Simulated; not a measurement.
SiO2:

```
Si O
1.0
    -2.62334    4.77675    4.44167
     2.62334   -4.77675    4.44167
     2.62334    4.77675   -4.44167
Si O
4 8
Direct
  0.26034 0.84494 0.41540
  0.07045 0.15506 0.91540
  0.73966 0.15506 0.58460
  0.92955 0.84494 0.08460
  0.50000 0.00000 0.50000
  0.00000 0.00000 0.00000
  0.79318 0.00000 0.29318
  0.20682 0.50000 0.20682
  0.20682 0.00000 0.70682
  0.79318 0.50000 0.79318
  0.86931 0.11931 0.75000
  0.13069 0.88069 0.25000
```

The cell comes from a database or a generator and needn't be the stable form of this composition.

```yaml
Program: an electronic-structure code
Task: relaxation of cell and atoms
Functional: RPBE
Dispersion: D3(BJ)
Potentials_or_basis: built-in PAW
Cutoff: "420 eV (not typed: the program's choice for these potentials)"
k_mesh: 6 × 6 × 6
Occupations: fermi-dirac, width 0.05 eV
Spin: no spin polarisation
```

At the start: volume 18.55 Å³/atom.

Where does the relaxation end?

It ends after 21 steps and the volume is 15.72 Å³/atom (-15.3 %); space group Imma (No. 74, to 0.05 Å).

Step by step:
```tsv
step	energy change (eV)	largest force (eV/Å)	volume (Å³)
1	0.0000	0.3858	222.64
2	-0.0219	0.2851	224.14
3	-0.0360	0.1161	225.84
4	-0.0565	0.0467	222.36
5	-0.0673	0.0337	220.35
6	-0.0913	0.2598	214.28
7	-0.1056	0.0997	212.15
8	-0.1383	0.2263	202.04
9	-0.1623	0.0129	197.88
10	-0.1639	0.0083	197.43
11	-0.1669	0.0602	196.42
12	-0.1765	0.0282	193.05
13	-0.1749	0.0233	193.72
14	-0.1750	0.0005	193.72
15	-0.1623	0.0009	193.72
16	-0.1758	0.0079	190.09
17	-0.1760	0.0004	190.04
18	-0.1678	0.0007	190.04
19	-0.1705	0.0052	189.20
20	-0.1720	0.0030	188.65
21	-0.1688	0.0031	188.65
```

Final structure:
```
CELL_PARAMETERS angstrom
-2.65181 3.92468 4.53153
2.65181 -3.92468 4.53153
2.65181 3.92468 -4.53153
ATOMIC_POSITIONS crystal
Si 0.28087 0.82680 0.45407
Si 0.12728 0.17320 0.95407
Si 0.71913 0.17320 0.54593
Si 0.87272 0.82680 0.04593
O 0.50000 0.00000 0.50000
O 0.00000 0.00000 0.00000
O 0.71410 0.00000 0.21410
O 0.28590 0.50000 0.28590
O 0.28590 0.00000 0.78590
O 0.71410 0.50000 0.71410
O 0.94613 0.19613 0.75000
O 0.05387 0.80387 0.25000
```

Caveat: the volume moved by over 15 %; the plane-wave basis is chosen anew once the cell has moved, so the energies of steps on either side of that aren't comparable; the pressure holds a Pulay correction of +0.4 GPa for the finite cutoff; the PAW data sets come from PBE, with cores solved anew for the run's functional, which leaves a small shift of forces and pressure.

The RPBE+D3(BJ) cell relaxation behind this (12 atoms in its input) took 2.1 min (wall time) on 4 threads of Arm Neoverse V2, with a peak memory of 0.81 GiB. The command was `dft run input.yaml --threads 4 --pin off --max-ram 11264MiB --backend cpu --events-out ev --progress --plain --runs-dir out`. The host was shared with other jobs. The program was a development build.
